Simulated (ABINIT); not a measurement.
Runs of ABINIT 10.8.3 (patched build) on CuO (Tenorite). The structure is monoclinic, space group C2/c (No. 15). Conventional cell: a = 4.684 Å, b = 3.423 Å, c = 5.129 Å, α = 90.00°, β = 99.54°, γ = 90.00°. Around Cu (site symmetry -1) lie 4 O at 1.95 to 1.96 Å. O (site symmetry 2) has 4 Cu at 1.95 to 1.96 Å as nearest neighbours. 

| task | level | potentials or basis | k mesh | cutoff (eV) | bands in the sums | broadening (eV) | scissor shift (eV) | tensor components | fine-grid cutoff | gap on the mesh (eV) | pressure (GPa) | largest force (eV/Å) |
| --- | --- | --- | --- | --- | --- | --- | --- | --- | --- | --- | --- | --- |
| single point | PBE | unnamed-code NC PBE | 8 × 8 × 4 | 1252 | - | - | - | - | - | none | (a) | 0.27 |
| optical spectrum | LDA | PseudoDojo NC SR LDA v0.4.1 standard | 12 × 12 × 6 | 1034 | 33 | 0.2 | 0 | 11 × 22 × 33 | - | none | - | 0.48 |
| positron lifetime | PBE | JTH PAW PBE v2.0 | 7 × 7 × 4 | 490 | - | - | - | - | 979.61 eV | none | - | 0.27 |
| single point | LDA | PseudoDojo NC SR LDA v0.4.1 standard | 8 × 8 × 4 | 1034 | - | - | - | - | - | none | - | (b) |
| single point | PBEsol | PseudoDojo NC SR PBEsol v0.4 stringent | 8 × 8 × 4 | 1306 | - | - | - | - | - | none | -3.7 | 0.38 |
| single point | LDA | PseudoDojo NC SR LDA v0.4.1 standard | 8 × 8 × 4 | 1143 | - | - | - | - | - | none | - | 0.49 |
| single point | PBE | PseudoDojo NC SR PBE v0.4.1 standard | 8 × 8 × 4 | 1143 | - | - | - | - | - | none | - | 0.29 |
| positron lifetime | LDA | JTH PAW LDA v2.0 | 7 × 7 × 4 | 490 | - | - | - | - | 979.61 eV | none | - | 0.48 |
| single point | PBEsol | PseudoDojo NC SR PBEsol v0.4.1 standard | 8 × 8 × 4 | 1143 | - | - | - | - | - | none | -4.0 | 0.39 |
| positron lifetime | PBEsol | JTH PAW PBE v2.0 | 7 × 7 × 4 | 490 | - | - | - | - | 979.61 eV | none | - | (c) |
| single point | PBE | PseudoDojo NC SR PBE v0.4.1 standard | 8 × 8 × 4 | 1252 | - | - | - | - | - | none | 5.5 | 0.29 |
| optical spectrum | PBEsol | PseudoDojo NC SR PBEsol v0.4 stringent | 12 × 12 × 6 | 1306 | 31 | 0.15 | 0 | 11 × 22 × 33 | - | none | -3.7 | 0.37 |

Alike in all rows: no spin polarisation; cell as given; smearing fermi-dirac 0.05 eV.

Estimate the missing entries.

(a) 5.7; (b) 0.50; (c) 0.36.

Caveats: the run has no spin polarisation; semilocal functionals often make such compounds metallic where correlation or magnetic order opens a gap, which also shifts bond lengths; the PAW basis is incomplete for the positron (some runs); the intraband (Drude) term is left out (some runs); spectra need much finer meshes, so this one isn't converged (some runs); the PAW data sets were made with another functional, which shifts forces and pressure a little (some runs).

A k mesh can miss the band edges.

A gap of «none» marks a metal or a gap under the smearing width.

Not every run made on this cell is shown here.

Timing: 12 timed runs behind this (inputs of 4 atoms) needed 47 s to 8 min of wall time each (median 93 s), on 1 to 4 threads or MPI ranks of various Arm Neoverse and Intel Xeon processors. Of these: LDA single point (2 runs), 47 to 68 s each on 4 MPI ranks; PBE single point (3 runs), 80 s to 1.7 min each on 4 MPI ranks; PBEsol single point (2 runs), 88 s to 5.5 min each on 1 to 4 threads or MPI ranks. Each time covers all that its run computed. The hosts were shared with other jobs.
